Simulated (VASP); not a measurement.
Write the native input for VASP 6.6.1 that does the following.

```
Task                   : single point
Functional             : PBEsol
Potentials or basis    : VASP PAW PBE potentials, release 64 (Ti_sv, Rh_pv)
Cutoff                 : 520 eV
k mesh                 : 16 × 16 × 16
Occupations            : gaussian, width 0.15 eV
Spin                   : no spin polarisation
Dipole correction      : no
Further INCAR settings : ALGO = Fast; EDIFF = 1e-06; NBANDS = 20
```

The structure of TiRh lies in POSCAR:

```
TiRh
1.0
    3.0217459400      0.0000000000      0.0000000000
    0.0000000000      3.0217459400      0.0000000000
    0.0000000000      0.0000000000      3.1152020000
Ti Rh
1 1
Direct
    0.5000000000      0.5000000000      0.5000000000
    0.0000000000      0.0000000000      0.0000000000
```

The cell comes from a database or a generator and needn't be the stable form of this composition.

The cell isn't the ideal one: strain -0.030 along x and y, +0.000 along z, atoms carried along.

These files were run (other wordings do the same):

INCAR

```
  PREC = Accurate
  ENCUT = 520
  EDIFF = 1E-6
  ISMEAR = 0
  SIGMA = 0.15
  LREAL = F
  LASPH = T
  NELM = 100
  ALGO = Fast
  ISIF = 2
  LWAVE = F
  LCHARG = T
  GGA = PS
  LELF = T
  LVHAR = T
  NBANDS = 20
```

KPOINTS

```
regular mesh
0
Gamma
  16 16 16
```

Potentials or basis: VASP PAW PBE potentials, release 64 (Ti_sv, Rh_pv).

The run is started by

```bash
$ cat potpaw_PBE.64/Ti_sv/POTCAR potpaw_PBE.64/Rh_pv/POTCAR > POTCAR
$ mpirun -np 1 vasp_std > vasp.out
```

It gave:

- Pressure: 3.8 GPa
- Band gap on the k mesh: none (metal or under the smearing width)

Caveat: the PAW data sets were made with another functional, which shifts forces and pressure a little.

It took 3.5 min on 1 thread of AMD EPYC 9R45 96-Core Processor (Zen 5), with other jobs on the host, peak memory 0.3 GiB.
